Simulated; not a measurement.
A plane-wave DFT run (scalar-relativistic PAW potentials unless the input names others): input and command.

```yaml
crystal:
  lattice:
    - [0.0, 2.6519576683, 2.6519576683]
    - [2.6519576683, 0.0, 2.6519576683]
    - [2.6519576683, 2.6519576683, 0.0]
  atoms:
    - { symbol: Al, position: [0.0, 0.0, 0.0] }
    - { symbol: As, position: [0.75, 0.75, 0.75] }
basis:
  ecutwfc: 420
kpoints:
  mp_grid: { grid: [10, 10, 10] }
hamiltonian:
  xc: pbesol
scf:
  occupations: { method: gaussian, width: 0.02 }
  max_iter: 80
output:
  forces: true
  eigenvalues: true
  stresss: true
```

```bash
dft run input.yaml --threads 1 --pin off --max-ram 1331MiB --backend cpu --events-out ev --progress --plain --runs-dir out
```

Problem. What is wrong with this input?

Solution. The program refuses it, because of a misspelt key (the key output.stress typed as stresss). With the key spelt rightly it is accepted.

Abridged log:
```
Error: YAML parse error: error: line 21 column 3: unknown field `stresss`, expected one of write_density, write_potential, write_potential_components, volumetric_format, write_bands, fatbands, populations, hubbard, elf, band_densities, bader, dos, optics, efg, charged_corrections, wannier, polarization, topological_invariants, transmission, current_voltage, crpa, pair_interaction, rpa_energy, embedding, core_levels, xc_energy_on_converged_density, boltztrap, local_orbitals, orbitals, eigenstates, states_by_energy, atomic_orbital_hamiltonian, active_space, given_orbital_levels, support_matrices ...
  --> <input>:21:3
   |
19 |   forces: true
20 |   eigenvalues: true
21 |   stresss: true
   |   ^ unknown field `stresss`, expected one of write_density, write_potential, write_potential_components, volumetric_format, write_bands, fatbands, populations, hubbard, elf, band_densities, bader, dos, optics, efg, charged_corrections, wannier, polarization, topological_invariants, transmission, current_voltage, crpa, pair_interaction, rpa_energy, embedding, core_levels, xc_energy_on_converged_density, boltztrap, local_orbitals, orbitals, eigenstates, states_by_energy, atomic_orbital_hamiltonian, active_space, given_orbital_levels, support_matrices, forces, stress, cutoff_correction, eige ...
```